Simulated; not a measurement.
Nb5Cu4Si4: reading a single point

```
Si Cu Nb
1.0
     0.00000    0.00000    3.60405
     5.10057   -5.10057    1.80203
     5.10057    5.10057   -1.80203
Si Cu Nb
4 4 5
Direct
  0.24810 0.19230 0.68850
  0.44040 0.31150 0.19230
  0.75190 0.80770 0.31150
  0.55960 0.68850 0.80770
  0.39695 0.68469 0.47859
  0.08164 0.52141 0.68469
  0.60305 0.31531 0.52141
  0.91836 0.47859 0.31531
  0.12863 0.06713 0.32439
  0.19576 0.67561 0.06713
  0.87137 0.93287 0.67561
  0.80424 0.32439 0.93287
  0.50000 0.00000 0.00000
```

The numbers come from plane-wave PAW DFT: PBE, no spin polarisation, 420 eV, 6×6×6 Γ-centred k points, fermi-dirac occupations (width 0.1 eV). Nothing was relaxed.

Q: What is the formation energy?

A: -0.51 eV an atom against the elements' usual phases (free molecules for gases, crystals otherwise, with no correction for O₂ or N₂), so it is bound against them; other compounds may still compete. Relaxing would lower it.

Q: Which atom feels the largest force, and which way?

A: The largest is on Si4 (and as large on other atoms): 0.09 eV/Å, components (-0.09, -0.01, 0.00). It makes 51° with the line to a nearest neighbour, Cu6 at 2.34 Å.

Q: Give the Bader charges.

A: Bader charges in e: Nb +0.60 to +0.87, Si -0.75, Cu -0.26. In the mean Nb gives up most and Si takes most.

Q: What does the stress say?

A: The pressure is 1.7 GPa (compression positive), so with the atoms held at these fractions the cell would first expand.

Q: Metal or insulator?

A: It is a metal, with about 4 states/eV a cell as the mean within 0.25 eV of the Fermi level, mostly Nb d (72 %).

Origin: a database entry at a rescaled volume. Caveats: the k mesh is coarse if the cell is a metal.

Cost: the run behind this (13 atoms in its input) took 1.9 min of wall time on one thread (processor not recorded). The program was a development build.
